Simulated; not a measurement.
LaP:

```
La P
1.0
     0.00000    3.01250    3.01250
     3.01250    0.00000    3.01250
     3.01250    3.01250    0.00000
La P
1 1
Cartesian
  0.0000 0.0000 0.0000
  3.0125 3.0125 3.0125
```

Program: an electronic-structure code. Alike in all runs: task band structure; potentials or basis built-in PAW; cell as given; cutoff (eV) 420; smearing fermi-dirac 0.05 eV.

Task: Order these runs on this cell by their pressure, lowest first.
A. level revPBE; spin off; k mesh 8 × 8 × 8
B. level PBEsol; spin SOC, no magnetisation; k mesh 6 × 6 × 6
C. level BLYP; spin off; k mesh 8 × 8 × 8

Result: B (-1.7 GPa), A (2.3 GPa), C (4.9 GPa).

Caveats: the PAW data sets come from PBE, with cores solved anew for the run's functional, which leaves a small shift of forces and pressure.

Runs at the PBE level aren't shown here.

Time and hardware: 3 timed runs behind this (inputs of 2 atoms) took 2.1 to 20 s of wall time each, on 2 threads of Intel Xeon Platinum 8259CL (Skylake/Cascade Lake). The hosts were shared, and the program was a development build.
